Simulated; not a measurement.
ZrO2: random displacements

Method: DFT r2SCAN, scalar-relativistic, plane waves, PAW. Settings: plane waves to 500 eV, k-mesh 6×6×6 (Γ-centred), Gaussian smearing 0.05 eV. No spin polarisation. Energies are free energies at this smearing, counted from the undisturbed cell; pressure is positive in compression.

The undisturbed cell (as given, not relaxed at this level; this fluorite-type form isn't the usual structure):

```xyz
12
Lattice="5.0700 0.0000 0.0000 0.0000 -5.0700 0.0000 0.0000 0.0000 -5.0700" Properties=species:S:1:pos:R:3 pbc="T T T"
Zr    0.0000   -2.5350   -2.5350
Zr    2.5350    0.0000   -2.5350
Zr    2.5350   -2.5350    0.0000
Zr    0.0000    0.0000    0.0000
O     1.2675   -1.2675   -1.2675
O     3.8025   -3.8025   -1.2675
O     3.8025   -1.2675   -3.8025
O     1.2675   -3.8025   -3.8025
O     3.8025   -3.8025   -3.8025
O     1.2675   -1.2675   -3.8025
O     1.2675   -3.8025   -1.2675
O     3.8025   -1.2675   -1.2675
```

The atoms are displaced (Å, in the unstrained cell):

```tsv
atom	ux	uy	uz
Zr1	-0.070	-0.196	-0.085
Zr2	0.083	-0.097	-0.140
Zr3	0.216	-0.033	0.023
Zr4	0.096	0.120	0.127
O5	-0.210	0.112	0.368
O6	-0.029	0.132	0.050
O7	-0.175	-0.139	-0.017
O8	0.343	-0.240	-0.002
O9	0.036	0.160	0.089
O10	-0.279	-0.098	-0.275
O11	0.093	0.142	-0.032
O12	-0.103	0.135	-0.105
```

Strain (Voigt, engineering shear): (0.0389, -0.0156, 0.0101, 0.0356, -0.0205, -0.0068).

(1) What are the energy change, the stress and the forces?

Answers

(1) ΔE = 559.5 meV/atom; stress (xx, yy, zz, yz, xz, xy; compression positive) (4.07, 23.70, 23.79, -1.40, 10.97, -4.51) GPa; gap on the mesh 1.57 eV.
| atom | Fx (eV/Å) | Fy | Fz |
| --- | --- | --- | --- |
| Zr1 | 4.06 | 4.67 | 4.60 |
| Zr2 | -0.86 | -1.62 | 4.35 |
| Zr3 | -4.80 | 1.07 | -4.35 |
| Zr4 | 0.65 | -0.54 | -3.94 |
| O5 | 1.96 | -0.07 | -7.03 |
| O6 | 1.23 | -1.10 | -0.23 |
| O7 | 0.92 | 3.90 | 0.77 |
| O8 | -4.34 | 3.57 | -2.41 |
| O9 | 0.95 | -5.15 | -1.17 |
| O10 | 1.01 | -3.06 | 8.45 |
| O11 | -1.57 | -0.29 | -0.57 |
| O12 | 0.78 | -1.38 | 1.54 |

Cost: 1 run of about 2.4 core-minutes, on Intel Xeon Processor @ 2.70GHz (shared hosts).